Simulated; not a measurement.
A 5-atom cell of CaCd2P2 started from a crystallographic database, relaxed with r2SCAN in a PAW code. It is trigonal, P-3m1 (No. 164); conventional cell a = 4.288 Å, c = 7.041 Å, 22.43 Å³ an atom. Around Ca lie 6 P at 3.00 Å; around Cd lie 4 P at 2.62–2.80 Å; around P lie 4 Cd at 2.62–2.80 Å and 3 Ca at 3.00 Å.

The axes x, y and z are those of this cell:
```
Ca Cd P
1.0
     4.28830    0.00000    0.00000
    -2.14415    3.71378    0.00000
     0.00000    0.00000    7.04131
Ca Cd P
1 2 2
Direct
  0.00000 0.00000 0.00000
  0.33333 0.66667 0.63821
  0.66667 0.33333 0.36179
  0.33333 0.66667 0.24084
  0.66667 0.33333 0.75916
```

Unstrained: With PBE the gap is 0.865 eV and direct, at Γ. The r2SCAN gap is direct at Γ: 1.338 eV. The HSE06 gap is direct at Γ: 1.599 eV. Meshes: PBE 12×12×4, r2SCAN 12×12×4, HSE06 6×6×2. Strains are changes of length per length, and xy shears are angles. After each strain the atoms were relaxed again with r2SCAN within the symmetry that the strain leaves, so tilts or polar shifts that break it weren't tested; points keep the names that they have in the unstrained zone. Calculated for a static, non-magnetic cell.

Task: Estimate what uniaxial -5.91 % along z, other directions held does to the gap.

Result: PBE: the gap goes from 0.865 to 0.806 eV (-0.059 eV); it turns from direct (Γ) to indirect (Γ–K (0.12) → Γ–A (0.27)); with r2SCAN the top three valence levels at Γ, grouped 2+1 from the top over 68 meV, become 1+2 over 88 meV. r2SCAN: the gap goes from 1.338 to 1.159 eV (-0.179 eV); it turns from direct (Γ) to indirect (Γ–K (0.12) → Γ–A (0.27)). HSE06: the gap goes from 1.599 to 1.519 eV (-0.080 eV); it turns from direct (Γ) to indirect (Γ–K (0.12) → Γ–A (0.27)). The r2SCAN energy rises by 26.6 meV an atom.

Task: Estimate what isotropic -4.95 % on every length does to the gap.

Result: PBE: the gap goes from 0.865 to 1.217 eV (+0.352 eV); it turns from direct (Γ) to indirect (Γ → L); least and direct gap lie within 0.04 eV, so its kind isn't settled; with r2SCAN the top three valence levels at Γ, grouped 2+1 from the top over 68 meV, become 2+1 over 231 meV. r2SCAN: the gap goes from 1.338 to 1.532 eV (+0.194 eV); it turns from direct (Γ) to indirect (Γ → L). HSE06: the gap goes from 1.599 to 1.904 eV (+0.305 eV); it turns from direct (Γ) to indirect (Γ → L). The r2SCAN energy rises by 114.4 meV an atom.

Task: Estimate what xy shear, engineering strain (angle) -5.21 % does to the gap.

Result: PBE: the gap goes from 0.865 to 0.695 eV (-0.170 eV); with r2SCAN the top three valence levels at Γ, grouped 2+1 from the top over 68 meV, become 1+1+1 over 299 meV. r2SCAN: the gap goes from 1.338 to 1.120 eV (-0.218 eV); it turns from direct (Γ) to indirect (Γ → M [(1/2, 0, 0)]); least and direct gap lie within 0.04 eV, so its kind isn't settled. HSE06: the gap goes from 1.599 to 1.419 eV (-0.180 eV). The r2SCAN energy rises by 7.9 meV an atom.

The runs are scalar-relativistic, without spin-orbit coupling.

Where an edge lies off the special points, it is a point of the mesh or the k point where a search put PBE's edge or least direct gap, reused for the other functionals, whose own edges may lie a little apart.

The meshes of the hybrids are coarse, so their gaps aren't converged to the digits shown.

The splittings at Γ are without spin-orbit coupling, which regroups them where it is of like size.

Wall time of the runs with 5 atoms in the input: PBE single point (4 runs), 4.4 to 20 s each; r2SCAN single point (4 runs), 12 to 55 s each; HSE06 single point (4 runs), 59 s to 2.1 min each. They ran on 4 threads of Arm Neoverse V1. Launch command: `dft run input.yaml --threads 4 --pin off --max-ram 4608MiB --backend cpu --events-out ev --progress --plain --runs-dir out`. Each time covers all that its run computed. The hosts were shared with other jobs. The program was a development build.
